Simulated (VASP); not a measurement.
Input of a VASP 6.6.1 run:

File INCAR:

```
PREC = Accurate ; ENCUT = 520
EDIFF = 1E-7 ; ISMEAR = 0
SIGMA = 0.03 ; LREAL = F
LASPH = T ; NELM = 100
ALGO = Normal ; ISIF = 2
LWAVE = F ; LCHARG = T
GGA = PS ; LELF = T
LVHAR = T ; NBANDS = 15
```

KPOINTS

```
regular mesh
0
Gamma
  8 8 8
```

Contents of POSCAR:

```
SrTe
1.0
    4.0879160000      0.0000000000      0.0000000000
    0.0000000000      4.0879160000      0.0000000000
    0.0000000000      0.0000000000      4.0879160000
Sr Te
1 1
Direct
    0.0000000000      0.0000000000      0.0305779277
    0.5000000000      0.5000000000      0.5000000000
```

Potentials or basis: VASP PAW PBE potentials, release 64 (Sr_sv, Te).

Run with:

```console
$ cat potpaw_PBE.64/Sr_sv/POTCAR potpaw_PBE.64/Te/POTCAR > POTCAR
$ mpirun -np 1 vasp_std > vasp.out
```

**Question.** Estimate the band gap on the k mesh.

**Answer.** 0.40 eV, direct.

**Question.** Predict the largest force.

**Answer.** 0.101 eV/Å.

**Question.** What does it give for the pressure?

**Answer.** -1.6 GPa.

Forces in eV/Å, atoms in the order of the input:
```
Sr   0.000  0.000 -0.101
Te   0.000  0.000  0.101
```

Caveat: the PAW data sets were made with another functional, which shifts forces and pressure a little; spin-orbit coupling is left out, which moves the levels of the heavy elements. A k mesh can miss the band edges.

The PBEsol single point behind this (2 atoms in its input) took 51 s (wall time) on one MPI rank of Intel Xeon Platinum 8488C (Sapphire Rapids). The host was shared, so the time is rough.
